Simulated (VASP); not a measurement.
Set up this calculation in VASP 6.6.1, as the native input.

| Item | Value |
| --- | --- |
| Task | single point |
| Functional | PBE |
| Potentials or basis | VASP PAW PBE potentials, release 64 (Ba_sv, O) |
| Cutoff | 520 eV |
| k mesh | 10 × 10 × 10 |
| Occupations | gaussian, width 0.05 eV |
| Spin | no spin polarisation |
| Dipole correction | no |
| Further INCAR settings | ALGO = Fast; EDIFF = 1e-06; NBANDS = 18 |

The structure of BaO2 lies in POSCAR:

```
BaO2
1.0
   -1.8627840000      1.9008000000      3.3893000000
    1.8627840000     -1.9008000000      3.3893000000
    1.8627840000      1.9008000000     -3.3893000000
Ba O
1 2
Direct
    0.0000000000      0.0000000000      0.0000000000
    0.3907000000      0.3907000000      0.0000000000
    0.6093000000      0.6093000000      0.0000000000
```

The cell isn't the ideal one: strain -0.0200 x Voigt [1, 0, 0, 0, 0, 0], atoms carried along.

The input as run:

INCAR

```
ALGO = Fast
EDIFF = 1E-6
ENCUT = 520
GGA = PE
ISIF = 2
ISMEAR = 0
LASPH = True
LCHARG = False
LREAL = False
LWAVE = False
NBANDS = 18
NELM = 100
PREC = Accurate
SIGMA = 0.05
```

KPOINTS

```
k-points
0
Gamma
  10 10 10
```

Potentials or basis: VASP PAW PBE potentials, release 64 (Ba_sv, O).

The run is started by

```bash
$ cat potpaw_PBE.64/Ba_sv/POTCAR potpaw_PBE.64/O/POTCAR > POTCAR
$ mpirun -np 1 vasp_std > vasp.out
```

It gave:

```yaml
Pressure: 7.0 GPa
Largest_force: 0.278 eV/Å
Band_gap_on_the_k_mesh: 2.16 eV, direct
```

Caveat: spin-orbit coupling is left out, which moves the levels of the heavy elements.

Wall time 92 s on 1 thread of Intel(R) Xeon(R) Platinum 8488C (Sapphire Rapids), on a shared host, peak memory 0.29 GiB.
